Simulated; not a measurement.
**Li3P, relaxation**

input.yaml:

```yaml
crystal:
  lattice:
    - [2.136688, 3.700849, 0.0]
    - [-2.136688, 3.700849, 0.0]
    - [0.0, 0.0, 7.595664]
  atoms:
    - { symbol: P, position: [0.3333, 0.3334, 0.25] }
    - { symbol: P, position: [0.6666, 0.6667, 0.75] }
    - { symbol: Li, position: [0.0, 0.0, 0.25] }
    - { symbol: Li, position: [0.0, 0.0, 0.75] }
    - { symbol: Li, position: [0.3333, 0.3334, 0.583] }
    - { symbol: Li, position: [0.6666, 0.6667, 0.083] }
    - { symbol: Li, position: [0.3333, 0.3334, 0.917] }
    - { symbol: Li, position: [0.6667, 0.6667, 0.417] }
  symmetry: { tolerance: 0.0003 }
kpoints:
  mp_grid: { grid: [5, 5, 3], shift: [0, 0, 0] }
magnetization:
  spin_polarized: false
scf:
  occupations: { method: gaussian, width: 0.15 }
  n_extra_bands: 32
  algorithm: direct_min
hamiltonian:
  pseudopotentials: { kind: paw }
  xc: r2scan
basis:
  ecutwfc: 500
output:
  forces: true
  stress: true
  eigenvalues: true
relax:
  max_steps: 40
  cell: {}
```

Run with:

```bash
dft run input.yaml --threads 1 --pin off --max-ram 2560MiB --backend cpu --events-out ev --progress --plain --runs-dir out
```

Origin of the cell: a database entry, scaled a little.

Output (shortened):

```
Warning: the atoms were moved onto the symmetric positions of the space group found under crystal.symmetry.tolerance 3.0e-4 (fractional; no operation is sought that the atoms, as they stand i […]
scf.n_extra_bands = 32 over 14 filled bands (N_el = 28.0): the run solves 46 bands
Pseudopotentials: kind: paw
Pseudopotential: P, paw, valence charge 5, recommended cutoff 500 eV (meta_gga), P.paw
Pseudopotential: Li, paw, valence charge 3, recommended cutoff 500 eV (meta_gga), Li.paw
Functional definition: r2SCAN
  exchange = r2scan_x(k0 = k0, k1 = k1, a1 = a1)
  correlation = r2scan_c
Crystal: 8 atoms, lattice volume = 120.126 Å³
Basis set: ecut = 500 eV, 3045 PW (Γ), exchange–correlation on 128×128×240 points (64 copies of the dense FFT grid, shifted against one another)
Bands: 46, of which v1, the nominal top of the filled ones, is band 14 counted from 1 (13 counted from 0)
[… 8 lines left out …]
Initial density: superposition of atomic densities (neutral atoms: chi_scale 0, normalization atom), corrected by the library's trained network
Functional: x = r2scan, c = r2scan; τ floored in thin density (d = 2e-4 eV/Å³)
SCF iter   1: F=—  HF=-2755.341034 eV  Δρ=3.15e-3  dr2=9.19e-3  dr2_τ=1.31e-2
SCF iter   2: F=—  HF=-2755.503044 eV  Δρ=9.58e-4  dr2=1.48e-3  dr2_τ=6.08e-5
SCF iter   3: F=—  HF=-2755.503388 eV  Δρ=7.87e-5  dr2=5.70e-6  dr2_τ=3.41e-7
SCF iter   4: F=-2755.503389 eV  HF=-2755.503389 eV  Δρ=4.16e-6  dr2=2.01e-8  dr2_τ=7.67e-10
relax step   1: F+E_penalty+E_count = -2755.503389 eV  Δ(F+E_penalty+E_count) = +0.000e0 eV  max|allowed force component| = 3.352e-2 eV/Å  Δτ_max = 0.0000 Å  P = -1.021 GPa  Ω = 120.126 Å³  ( […]
relax step   2: F+E_penalty+E_count = -2755.514940 eV  Δ(F+E_penalty+E_count) = -1.155e-2 eV  max|allowed force component| = 8.188e-3 eV/Å  Δτ_max = 0.0079 Å  P = -0.096 GPa  Ω = 117.302 Å³ […]
relax step   3: F+E_penalty+E_count = -2755.515121 eV  Δ(F+E_penalty+E_count) = -1.807e-4 eV  max|allowed force component| = 9.414e-5 eV/Å  Δτ_max = 0.0020 Å  P = +0.007 GPa  Ω = 117.009 Å³ […]
relax step   4: F+E_penalty+E_count = -2755.514933 eV  Δ(F+E_penalty+E_count) = +1.878e-4 eV  max|allowed force component| = 1.072e-4 eV/Å  Δτ_max = 0.0000 Å  P = +0.007 GPa  Ω = 117.009 Å³  stress off target by 8.67e-3 GPa […]
SCF 4 converged in 3 iterations: F = -2755.514933 eV  dr2 = 2.69e-13
basis re-selected at this cell: Δ(F+E_penalty+E_count) = +1.878e-4 eV, ΔP = +0.000 GPa vs the last step (what re-selecting the basis moved, of the pressure what is left beyond the Pulay corre […]
SCF converged after 3 iterations
Stability not checked: this state was not tested for a lower state beside it, because a direct minimisation reached the state, and no test of it is asked (direct_minimisation; see scf.lower_state_search)
Free energy (F): -2755.514933 eV
Harris-Foulkes:  -2755.514933 eV  (|F-HF|=9.09e-13)
Internal energy: -2755.514933 eV  (E = F + TS)
E sigma→0 (E₀):  -2755.514933 eV
Fermi energy:    3.949225 eV
--- Per-component energies (eV) ---
  E_band       = -529.235404
  E_kinetic    = 274.796135
  E_local      = -841.528724  (includes V_loc(G=0)·N_el)
  E_nonlocal   = -132.742439
  E_hartree    = 246.651984
  E_xc         = -182.124191
  E_vxc        = -222.692728  (∫ρ·V_xc dr)
  E_paw        = -1282.724696  (= ΣΔE_a)
  E_vpaw       = -111.415384  (= ΣTr[D̂ρ^β])
  E_aug_tail   = -0.000604  (compensation charges beyond the density's cutoff)
  E_vtau       = 11.044371  (kinetic-family band-sum trace: ∫τ·v_τ [+ j·A + Jᵃ·Aᵃ] dr)
  E_ewald      = -837.660714
  E_core_change = -0.181684  (= ΣΔE_core)
  E_smearing   = -0.000000  (= −TS)
  Σ components = -2755.514933   (vs F -2755.514933, Δ=0.00e0)
--- Forces (eV/Å), atoms counted from 1 ---
  atom   1  P      0.000000     0.000000     0.000000
  atom   2  P      0.000000     0.000000    -0.000000
  atom   3  Li     0.000000    -0.000000     0.000000
  atom   4  Li    -0.000000     0.000000    -0.000000
  atom   5  Li     0.000000     0.000000    -0.000107
  atom   6  Li    -0.000000     0.000000    -0.000107
  atom   7  Li     0.000000    -0.000000     0.000107
  atom   8  Li    -0.000000     0.000000     0.000107
  max |Σ_I F_I| component: 3.12e-17 eV/Å
--- Stress (GPa, compression-positive) ---
        0.006620      -0.000000      -0.000000
       -0.000000       0.006620      -0.000000
       -0.000000      -0.000000       0.008669
  P = ⅓ Tr σ = 0.0073 GPa (0.073 kbar)
--- Relaxed structure (3 steps of the walk, 3 accepted, 1 SCFs on fresh bases) ---
  F+E_penalty+E_count = -2755.514933 eV   max|allowed force component| = 1.072e-4 eV/Å   (the final SCF, on the basis selected at the relaxed cell)
  cell:  # Å, volume = 117.0091 Å³
    - [2.114369, 3.662195, 0.0]
    - [-2.114369, 3.662195, 0.0]
    - [0.0, 0.0, 7.555575]
  atoms:
    - { symbol: P, position: [0.333333, 0.333333, 0.250000] }
    - { symbol: P, position: [0.666667, 0.666667, 0.75] }
    - { symbol: Li, position: [-3.353e-17, 2.110e-17, 0.250000] }
    - { symbol: Li, position: [-3.353e-17, 2.110e-17, 0.75] }
    - { symbol: Li, position: [0.333333, 0.333333, 0.584314] }
    - { symbol: Li, position: [0.666667, 0.666667, 0.084314] }
    - { symbol: Li, position: [0.333333, 0.333333, 0.915686] }
    - { symbol: Li, position: [0.666667, 0.666667, 0.415686] }
```

Caveats: the relaxation held the start's symmetry, so the end may be a saddle point.

The run took 41 s on 1 thread of Arm Neoverse V2 (shared host), peak memory 0.62 GiB, from the program's own first density.
